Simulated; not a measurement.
Runs of the program on Ti. It takes space group P6_3/mmc (No. 194, hexagonal). Conventional cell: a = 2.950 Å, b = 2.950 Å, c = 4.680 Å, α = 90.00°, β = 90.00°, γ = 120.00°. Ti (site symmetry -6m2) has 12 Ti at 2.89 to 2.95 Å as nearest neighbours.

| task | level | cell | k mesh | cutoff (eV) | smearing | gap on the mesh (eV) | pressure (GPa) | relaxed volume (Å³/atom) |
| --- | --- | --- | --- | --- | --- | --- | --- | --- |
| density of states | PBEsol+D3(BJ) | as given | 10 × 10 × 6 | 220 | methfessel-paxton 0.1 eV | none | -11.2 | - |
| elastic constants | LDA | as given | 7 × 7 × 5 | 232 | fermi-dirac 0.05 eV | none | (b) | - |
| relaxation of cell and atoms | RPBE+D4 | relaxed | 10 × 10 × 6 | - | fermi-dirac 0.05 eV | - | 0.0 | 17.38 |
| elastic constants | PBEsol | as given | 7 × 7 × 5 | 232 | fermi-dirac 0.05 eV | none | -5.5 | - |
| relaxation of cell and atoms | PBEsol+D4 | relaxed | 10 × 10 × 6 | - | fermi-dirac 0.05 eV | - | 0.0 | 16.57 |
| relaxation of cell and atoms | revPBE+D4 | relaxed | 10 × 10 × 6 | - | fermi-dirac 0.05 eV | - | 0.0 | (a) |
| relaxation of cell and atoms | RPBE+D3(BJ) | relaxed | 10 × 10 × 6 | - | fermi-dirac 0.05 eV | - | 0.0 | 13.01 |

Alike in all rows: potentials or basis all-electron LAPW, scalar-relativistic; no spin polarisation; basis error allowed 0.001 eV/atom.

Q: Estimate the missing entries.

A: (a) 17.31; (b) -9.5.

Caveats: the k mesh is thin for a metal, which can move the energy by tens of meV per atom (some runs); a metal's response needs a denser mesh (some runs); the cell is more than 3 GPa from zero pressure, which shifts response properties (some runs); elastic constants of metals need much finer meshes, so these are rough (some runs); pairwise dispersion overbinds metals, which lowers pressure and volume (some runs); the volume moved by over 15 % (some runs); the volume moved by -26 % from the deposited cell, more than functionals usually miss (some runs).

A gap of «none» marks a metal or a gap under the smearing width.

Runs at the PBE level aren't shown here.

Run times: 7 timed runs behind this (inputs of 2 atoms) took 7.1 to 51 s of wall time each (median 29 s), on one thread of Arm Neoverse V1 or Intel Xeon Platinum 8488C (Sapphire Rapids). Of these: RPBE+D4 cell relaxation, 17 s; revPBE+D4 cell relaxation, 18 s; RPBE+D3(BJ) cell relaxation, 29 s; PBEsol+D4 cell relaxation, 33 s; PBEsol elastic-constant run, 43 s; LDA elastic-constant run, 51 s. Launch command: `dft run input.yaml --threads 1 --pin off --max-ram 3072MiB --backend cpu --events-out ev --progress --plain --runs-dir out`. The times give a sense of scale, and aren't a controlled comparison. The hosts were shared, and the program was a development build.
